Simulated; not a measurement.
MgO (Fm-3m), one atom moved along a line

These are results of an electronic-structure code, DFT PBEsol, scalar-relativistic, plane waves, PAW, not measurements. Cutoff 420 eV, Γ-centred 6×6×6 k-points, Gaussian smearing of 0.05 eV. No spin polarisation. Energies are free energies at this smearing, counted from the undisturbed cell; pressure is positive in compression.

Reference structure (relaxed at this level):

```xyz
8
Lattice="4.2142 0.0000 0.0000 0.0000 -4.2142 0.0000 0.0000 0.0000 -4.2142" Properties=species:S:1:pos:R:3 pbc="T T T"
Mg    0.0000    0.0000    0.0000
Mg    2.1071   -2.1071    0.0000
Mg    2.1071    0.0000   -2.1071
Mg    0.0000   -2.1071   -2.1071
O     2.1071    0.0000    0.0000
O     0.0000   -2.1071    0.0000
O     0.0000    0.0000   -2.1071
O     2.1071   -2.1071   -2.1071
```

Atom 1 (Mg) is moved by x along the Cartesian unit vector (-0.707, 0.707, 0.000); the cell and all other atoms stay fixed.

Task: Over the sampled range (-0.6000 to 0.5250), is the undisturbed cell the lowest point?

Result: Yes, every other sampled point lies higher.

Task: Does the gap on the k-mesh survive along the scan?

Result: It is 4.62 eV in the undisturbed cell and stays between 4.54 and 4.62 eV.

The scan:

| x (Å) | ΔE (meV/cell) |
| --- | --- |
| -0.6000 | 2071.5 |
| -0.3000 | 457.3 |
| 0.0000 | 0.0 |
| 0.0750 | 27.2 |
| 0.1500 | 109.9 |
| 0.2250 | 251.5 |
| 0.3750 | 734.1 |
| 0.4500 | 1089.9 |
| 0.5250 | 1533.1 |

Time and hardware: 9 of the runs behind this (PBEsol single point; inputs of 8 atoms) took 4.3 to 20 s of wall time each (median 13 s), on 1 to 2 threads of Arm Neoverse V1 or Intel Xeon at 2.5 GHz (Skylake/Cascade Lake). Launch command of the longest: `dft run input.yaml --threads 1 --pin off --max-ram 2560MiB --backend cpu --events-out ev --progress --plain --runs-dir out`. The hosts were shared, and the program was a development build.
